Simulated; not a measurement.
## Bands of Pa

```yaml
crystal:
  lattice:
    - [-1.97000, 1.97000, 1.62200]
    - [1.97000, -1.97000, 1.62200]
    - [1.97000, 1.97000, -1.62200]
  atoms:
    - { symbol: Pa, position: [0.00000, 0.00000, 0.00000] }
```

Conventional cell: a = 3.940 Å, b = 3.940 Å, c = 3.244 Å, α = 90.00°, β = 90.00°, γ = 90.00°. Around Pa (atom 1) lie 10 Pa at 3.22 to 3.24 Å.

The cell is COD entry 1537782, as deposited and not checked against the literature; nothing was relaxed.

Where the f shell is localised, expect the real compound to differ from this run without U.

No spin–orbit coupling, which matters for the heavy atoms here.

All numbers below come from an electronic-structure code, DFT, PBE, all-electron LAPW, scalar-relativistic.

The runs use a Γ-centred 13×13×13 k mesh, Fermi–Dirac smearing of 0.05 eV, basis error target 0.5 meV/atom, no spin polarisation.

Points in fractions of the reciprocal vectors of this cell: Γ (0, 0, 0), X (0, 0, 0.5), M (-0.5, 0.5, 0.5), Z (0.419, 0.419, -0.419), Z0 (-0.419, 0.581, 0.419), P (0.25, 0.25, 0.25). The path joins them by straight lines in the order Γ–X–M–Γ–Z–Z0–M–X–P; legs that retrace an earlier one aren't tabulated. Energies are in eV from the Fermi level.

(1) Metal or insulator at this level of theory?

(2) Tabulate bands 12 to 18, counted from the lowest band of the run, along the path.

Results:

(1) No gap opens: metallic or semimetallic.

(2) 
```tsv
k (1/Å)	point	band 12	band 13	band 14	band 15	band 16	band 17	band 18
0.00	Γ	-16.61	-16.15	-4.62	-0.34	-0.34	-0.13	0.60
0.28		-16.57	-16.27	-3.84	-0.65	-0.36	0.41	0.65
0.56		-16.56	-16.49	-2.94	-0.41	-0.26	0.80	0.90
0.85		-16.84	-16.41	-2.95	-0.44	0.19	1.03	1.21
1.13	X	-16.95	-16.37	-3.02	-0.46	0.24	1.14	1.21
1.41		-17.08	-16.90	-2.51	-0.66	-0.27	0.91	1.33
1.69		-18.02	-17.39	-2.51	-1.84	0.03	0.70	1.36
1.97		-18.98	-17.69	-3.36	-3.05	0.56	0.88	1.20
2.26	M	-19.35	-17.80	-3.95	-3.27	0.51	1.11	1.11
2.65		-19.01	-17.57	-3.09	-2.58	0.62	0.89	1.05
3.05		-18.11	-17.00	-2.09	-0.65	0.19	0.59	1.00
3.45		-17.08	-16.40	-3.00	-0.87	-0.48	0.72	0.79
3.85	Γ	-16.61	-16.15	-4.62	-0.34	-0.34	-0.13	0.60
4.26		-16.82	-16.82	-3.04	-0.71	-0.71	-0.18	0.13
4.66		-17.49	-17.49	-1.15	-0.78	-0.66	-0.66	-0.13
5.07		-18.42	-18.42	-2.66	0.13	0.33	0.33	0.34
5.47	Z	-19.15	-18.31	-3.69	-2.03	0.42	1.01	1.01
5.99		-18.37	-17.84	-2.26	-0.78	-0.50	0.40	0.85
6.51		-17.76	-17.00	-3.48	-1.88	0.09	0.88	0.96
7.02		-18.37	-17.84	-2.26	-0.78	-0.50	0.40	0.85
7.54	Z0	-19.15	-18.31	-3.69	-2.03	0.42	1.01	1.01
7.62		-19.24	-18.11	-3.80	-2.54	0.46	1.05	1.05
7.70		-19.30	-17.94	-3.88	-2.94	0.49	1.08	1.08
7.77		-19.33	-17.84	-3.93	-3.19	0.51	1.10	1.10
7.85	M	-19.35	-17.80	-3.95	-3.27	0.51	1.11	1.11
8.98	X	-16.95	-16.37	-3.02	-0.46	0.24	1.14	1.21
9.22		-17.36	-16.51	-2.24	-0.76	0.31	1.11	1.58
9.46		-18.23	-16.92	-1.05	-0.52	0.53	1.05	1.49
9.71		-18.99	-17.56	-0.80	0.48	0.78	0.86	1.45
9.95	P	-18.32	-18.32	0.05	0.05	0.59	0.76	1.34
```

Time and hardware: the run behind this needed 20 s (wall time) on one thread (processor not recorded). The program was a development build.
